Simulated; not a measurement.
# SbI3 (R-3) from LDA to hybrids

All numbers come from a plane-wave code. Calculated for a static, non-magnetic cell.

SbI3 (R-3) from a database structure, relaxed with r2SCAN+rVV10. Around Sb lie 6 I at 3.00–3.07 Å; around I lie 2 Sb at 3.00–3.07 Å.

Space group R-3:H (No. 148). a = 7.424 Å, b = 7.424 Å, c = 20.708 Å, α = 90.00°, β = 90.00°, γ = 120.00°
```csv
atom,site,symmetry,x,y,z
Sb,6c,3.,0.0000,0.0000,0.1682
I,18f,1,0.3369,0.3310,0.0810
```

Relaxed lattice by functional, symmetry kept:
```tsv
functional	k mesh	a (Å)	c (Å)	volume (Å³/atom)
PBE-D3(BJ)	4×4×4	7.393	20.489	40.41
r2SCAN+rVV10	4×4×4	7.424	20.708	41.18
PBE-D4	4×4×4	7.377	20.435	40.13
```

Band edges at fixed r2SCAN+rVV10 geometry:
```csv
level,k mesh,gap (eV),kind,edges,least direct gap (eV)
LDA,4×4×4,1.95,indirect,"(0.240, 1/3, 0.406) → Γ–T (0.66)",1.97
PBE+SOC,4×4×4,1.68,indirect,"(0.240, 1/3, 0.406) → Γ–T (0.50)",1.73
r2SCAN,4×4×4,2.28,indirect,"(0.240, 1/3, 0.406) → Γ–T (0.66)",2.29
HSE06,2×2×2,2.62,indirect,T → Γ–T (0.66),2.63
DDH-PBE0,2×2×2,2.69,indirect,"(0.240, 1/3, 0.406) → Γ–T (0.66)",2.71
PBE0,2×2×2,3.24,indirect,"(0.240, 1/3, 0.406) → Γ–T (0.66)",3.26
```
Wave cutoffs: 420 eV, 500 eV (r2SCAN).
Points off the special ones are mesh points or PBE's searched band edges, reused at the other levels. PBE's own run along the path (2.05 eV) came before the search for the edges and missed one, so it isn't listed. Set aside, since their points miss a band edge that the other levels read or their mesh is too coarse: LC-ωPBE.

HSE06 gives an indirect gap of 2.62 eV, from T to Γ–T (0.66 of the way from Γ); the least direct gap is 2.63 eV at Γ–T (0.70 of the way from Γ). Least and direct gap differ so little that the kind isn't settled.

Direct and least gap lie within 0.04 eV at some levels, so the kind of gap isn't settled.

Only the levels marked +SOC include spin-orbit coupling.

Coordinates of k points refer to the reciprocal vectors of the primitive cell of the runs.

The meshes of the hybrids are coarse, so their gaps aren't converged to the digits shown.

Run times: 11 timed runs behind this (inputs of 8 atoms; 1 unconverged or failed) lasted 13 s to 6.2 min of wall time each (median 63 s), on 2 threads of AMD EPYC 7R13 (Zen 3), plus one NVIDIA H100 GPU for 4 of the runs. For example: LDA single point, 13 s on 2 threads; PBE band structure, 23 s on 2 threads; PBE-D4 relaxation, 33 s on 2 threads; PBE-D3(BJ) relaxation, 63 s on 2 threads; PBE0 single point, 2.1 min on one NVIDIA H100 GPU, with 2 threads; r2SCAN+rVV10 relaxation, 2.9 min on 2 threads. Each time covers all that its run computed. The hosts were shared with other jobs. The program was a development build.
